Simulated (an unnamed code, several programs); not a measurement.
LaSF (started from an entry of an open crystallographic database), relaxed with r2SCAN in the unnamed code (plane waves, PAW): space group P4/nmm (No. 129), tetragonal; conventional cell a = 4.054 Å, c = 6.972 Å, 19.10 Å³ an atom. Around La lie 4 F at 2.58 Å and 5 S at 2.94–2.98 Å; around S lie 5 La at 2.94–2.98 Å; around F lie 4 La at 2.58 Å. The cell was then scaled with its shape and fractional coordinates held, which makes it stiffer than a relaxed compression. Spin-unpolarised throughout; all numbers are computed.

| V (Å³/atom) | E (meV/atom) |
| --- | --- |
| 17.952 | 23.81 |
| 18.525 | 5.65 |
| 19.098 | 0.00 |
| 20.244 | 19.08 |

Q: Pass a cubic E = c₀ + c₁u + c₂u² + c₃u³, with u = V − 18.955 Å³, through these points.

A: c₀ = 0.34, c₁ = -4.751, c₂ = 17.008, c₃ = -1.5835 (meV and Å³).

Q: Where is the minimum, and what bulk modulus follows?

A: dE/du = 0 at u = +0.143, so V₀ = 19.10 Å³. B = V₀ d²E/dV² = 19.10 × (2c₂ + 6c₃u) = 19.10 × 32.662 = 624 meV/Å³, and 1 meV/Å³ is 0.16022 GPa: 100 GPa. A third-order Birch-Murnaghan fit to all five points gives 19.10 Å³ and 99 GPa.

Q: Predict the energy and the pressure at the withheld volume, 19.671 Å³.

A: With u = +0.716: E ≈ 5.08 meV and P = −dE/dV ≈ -2.75 GPa. The run gives 5.00 meV and, from its stress, -2.73 GPa.

Cost: 5 of the runs behind this (r2SCAN single point; inputs of 6 atoms) needed 9.1 to 11 s of wall time each (median 9.9 s), on 2 threads of Arm Neoverse V2. Launch command: `dft run input.yaml --threads 2 --pin off --max-ram 3686MiB --backend cpu --events-out ev --progress --plain --runs-dir out`. The hosts were shared with other jobs. The unnamed code was a development build.
